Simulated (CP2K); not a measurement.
Crystal: ZrO2.

```
Zr O
1.0
     5.14870    0.00000    0.00000
     0.00000    5.20230    0.00000
    -0.84776    0.00000    5.25516
Zr O
4 8
Direct
  0.27620 0.46030 0.70900
  0.72380 0.96030 0.79100
  0.72380 0.53970 0.29100
  0.27620 0.03970 0.20900
  0.06940 0.16850 0.84630
  0.93060 0.66850 0.65370
  0.93060 0.83150 0.15370
  0.06940 0.33150 0.34630
  0.44900 0.74410 0.97920
  0.55100 0.24410 0.52080
  0.55100 0.25590 0.02080
  0.44900 0.75590 0.47920
```

Base run:

| Property | Result |
| --- | --- |
| Program | CP2K 2026.2 |
| Functional | OLYP |
| Potentials or basis | POTENTIAL_UZH Zr GTH-PBE-q12, O GTH-PBE-q6; DZVP-MOLOPT-PBE-GTH basis |
| Density cutoff | 11565 eV |
| k mesh | 4 × 4 × 4 |
| Occupations | fermi-dirac, width 0.05 eV |
| Spin | no spin polarisation |

Its results: band gap on the k mesh 3.77 eV, indirect (least direct gap 3.84 eV); pressure 6.2 GPa; largest force 0.202 eV/Å.

**Question.** The run is repeated on the same cell with these changes: functional from OLYP to LDA. What comes out?

**Answer.** Band gap on the k mesh 3.53 eV, indirect (least direct gap 3.61 eV); pressure -2.0 GPa; largest force 0.155 eV/Å.

LDA binds more tightly than OLYP, so the same cell stands under less pressure.

Caveats: the potentials were made for another functional, which shifts forces and pressure; the basis of atomic orbitals isn't converged, which shifts pressures, moduli and gaps.

A k mesh can miss the band edges.

Timing: of two timed runs behind this (inputs of 12 atoms), the shorter took 2.9 min of wall time and the longer 3.2 min, on one thread of Arm Neoverse V2. Launch command: `OMP_NUM_THREADS=1 cp2k.psmp -i zro2_charges.inp -o zro2_charges.out`. The hosts were shared, so the times are rough.
